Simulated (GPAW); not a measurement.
Crystal: LaBi.

```
CELL_PARAMETERS angstrom
0.00000 3.28250 3.28250
3.28250 0.00000 3.28250
3.28250 3.28250 0.00000
ATOMIC_POSITIONS crystal
Bi 0.50000 0.50000 0.50000
La 0.00000 0.00000 0.00000
```

Base run:

| Property | Result |
| --- | --- |
| Program | GPAW 26.7.0 |
| Functional | r2SCAN |
| Potentials or basis | GPAW PAW data sets (gpaw-data 1.2.1) |
| Cutoff | 800 eV |
| Basis | pw |
| k mesh | 7 × 7 × 7 |
| Occupations | fermi-dirac, width 0.05 eV |
| Spin | no spin polarisation |

Its results: band gap on the k mesh none (metal or under the smearing width); pressure 2.6 GPa.

Problem. After a change of settings the same cell gave: band gap on the k mesh none (metal or under the smearing width); pressure 1.3 GPa. Which change was it?
A. functional from r2SCAN to LDA; potentials or basis from GPAW PAW data sets (gpaw-data 1.2.1) to the program's PAW data sets (release 1.2.1) made for this functional
B. functional from r2SCAN to SCAN
C. functional from r2SCAN to PBE

Solution. B.

Caveats: one-centre terms of the f shell are cut off; the PAW data sets were made with another functional, which shifts forces and pressure a little; spin-orbit coupling is left out, which moves the levels of the heavy elements.

Time and hardware: 8 timed runs behind this (inputs of 2 atoms) took 36 s to 3.1 min of wall time each (median 41 s), on one thread of Arm Neoverse V1. Of these: LDA single point, 36 s; PBE single point, 36 s; SCAN single point, 2.2 min; r2SCAN single point, 3.1 min. This isn't a like-for-like benchmark. The hosts were shared, so the times are rough.
